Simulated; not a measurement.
# From the elastic tensor of GePt₃ to moduli and sound speeds

Computed with an electronic-structure code, DFT LDA, scalar-relativistic, plane waves, PAW. Settings: 420 eV plane-wave cutoff, Γ-centred 8×8×10 mesh, Fermi-Dirac smearing of 0.15 eV. No spin polarisation.

The structure is monoclinic, space group C2/m (No. 12). The conventional cell has a = 7.793 Å, b = 7.773 Å, c = 5.437 Å, α = 90.00°, β = 134.02°, γ = 90.00°. Ge (site symmetry m) has 6 Pt at 2.43 to 2.57 Å as nearest neighbours. Pt (site symmetry 2) has 2 Ge at 2.55 Å and 8 Pt at 2.76 to 2.83 Å as nearest neighbours. Pt (site symmetry m) is surrounded by 2 Ge at 2.43 to 2.57 Å and 8 Pt at 2.76 to 2.83 Å. Pt (site symmetry 2) is surrounded by 2 Ge at 2.49 Å and 8 Pt at 2.77 to 2.82 Å.

In a metal, frequencies and elastic constants depend on the k mesh and the smearing, soft modes and shear constants most. Spin–orbit coupling is left out, which can shift energies with elements as heavy as these.

Relaxed-ion constants (GPa, on the Cartesian axes of the calculation):
```
288.8 204.6 224.3   0.0 -24.4   0.0
204.6 291.6 226.9   0.0  -1.5   0.0
224.3 226.9 312.7   0.0  -9.4   0.0
  0.0   0.0   0.0  74.5   0.0  12.8
-24.4  -1.5  -9.4   0.0  78.2   0.0
  0.0   0.0   0.0  12.8   0.0  56.4
```

Density 18.452 g/cm³; 8 atoms in 118.41 Å³.

The values that follow are for a polycrystal of randomly turned grains, by Hill's mean where one number stands.

With S = C⁻¹: B_V = (C11+C22+C33+2(C12+C13+C23))/9, G_V = (C11+C22+C33−C12−C13−C23+3(C44+C55+C66))/15, 1/B_R = S11+S22+S33+2(S12+S13+S23), 15/G_R = 4(S11+S22+S33−S12−S13−S23)+3(S44+S55+S66); Hill is their mean. Then v_l = √((B+4G/3)/ρ), v_t = √(G/ρ), v_m = [(2/v_t³+1/v_l³)/3]^(−1/3) and Θ = (ħ/k_B)·v_m·(6π²n/V)^(1/3) for n atoms in the volume V; E = 9BG/(3B+G), ν = (3B−2G)/(2(3B+G)) and A^U = 5G_V/G_R + B_V/B_R − 6.

```
Bulk modulus, Voigt / Reuss / Hill          : 245.0 / 240.9 / 242.9 GPa
Shear modulus, Voigt / Reuss / Hill         : 57.6 / 51.0 / 54.3 GPa
Young's modulus                             : 152 GPa
Poisson ratio                               : 0.396
Pugh ratio B/G                              : 4.47 (over 1.75, the rule of thumb for ductile)
Universal anisotropy index                  : 0.67
Longitudinal and transverse sound speeds    : 4134 and 1716 m/s
Debye temperature from the mean sound speed : 235 K
```

Whether GePt3 exists in this form wasn't checked.

Cost: 1 run of about 4.8 core-hours, on Intel Xeon Processor @ 2.50GHz (Skylake/Cascade Lake) (shared hosts).